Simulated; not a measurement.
CsCaF3:

```
Cs Ca F
1.0
     4.52053    0.00000    0.00000
     0.00000    4.52053    0.00000
     0.00000    0.00000    4.52053
Cs Ca F
1 1 3
Direct
  0.00000 0.00000 0.00000
  0.50000 0.50000 0.50000
  0.50000 0.50000 0.00000
  0.50000 0.00000 0.50000
  0.00000 0.50000 0.50000
```

The cell comes from a database or a generator and needn't be the stable form of this composition.

| Property | Result |
| --- | --- |
| Program | unnamed code |
| Task | relaxation of cell and atoms |
| Functional | LDA |
| Potentials or basis | built-in PAW |
| Cutoff | 420 eV (not typed: the program's choice for these potentials) |
| k mesh | 6 × 6 × 6 |
| Occupations | fermi-dirac, width 0.05 eV |
| Spin | no spin polarisation |

At the start: volume 18.48 Å³/atom.

Task: How do energy, volume and symmetry change on relaxing?

Result: It ends after 5 steps and the volume is 17.12 Å³/atom (-7.4 %); space group Pm-3m (No. 221, to 0.05 Å).

The path:
| step | energy change (eV) | largest force (eV/Å) | volume (Å³) |
| --- | --- | --- | --- |
| 1 | 0.0000 | 0.0000 | 92.38 |
| 2 | -0.1072 | 0.0000 | 86.09 |
| 3 | -0.0919 | 0.0000 | 86.09 |
| 4 | -0.0943 | 0.0000 | 85.58 |
| 5 | -0.0927 | 0.0000 | 85.58 |

Final structure:
```yaml
crystal:
  lattice:
    - [4.40676, 0.00000, 0.00000]
    - [0.00000, 4.40676, 0.00000]
    - [0.00000, 0.00000, 4.40676]
  atoms:
    - { symbol: Cs, position: [0.00000, 0.00000, 0.00000] }
    - { symbol: Ca, position: [0.50000, 0.50000, 0.50000] }
    - { symbol: F, position: [0.50000, 0.50000, 0.00000] }
    - { symbol: F, position: [0.50000, 0.00000, 0.50000] }
    - { symbol: F, position: [0.00000, 0.50000, 0.50000] }
```

Caveat: the plane-wave basis is chosen anew once the cell has moved, so the energies of steps on either side of that aren't comparable; the pressure holds a Pulay correction of +0.6 GPa for the finite cutoff; the PAW data sets come from PBE, with cores solved anew for the run's functional, which leaves a small shift of forces and pressure.

Timing: the LDA cell relaxation behind this (5 atoms in its input) took 2.3 s on 2 threads of AMD EPYC 9R45 (Zen 5), with a peak memory of 0.42 GiB. Launch command: `dft run input.yaml --threads 2 --pin off --max-ram 5632MiB --backend cpu --events-out ev --progress --plain --runs-dir out`. The host was shared with other jobs. The program was a development build.
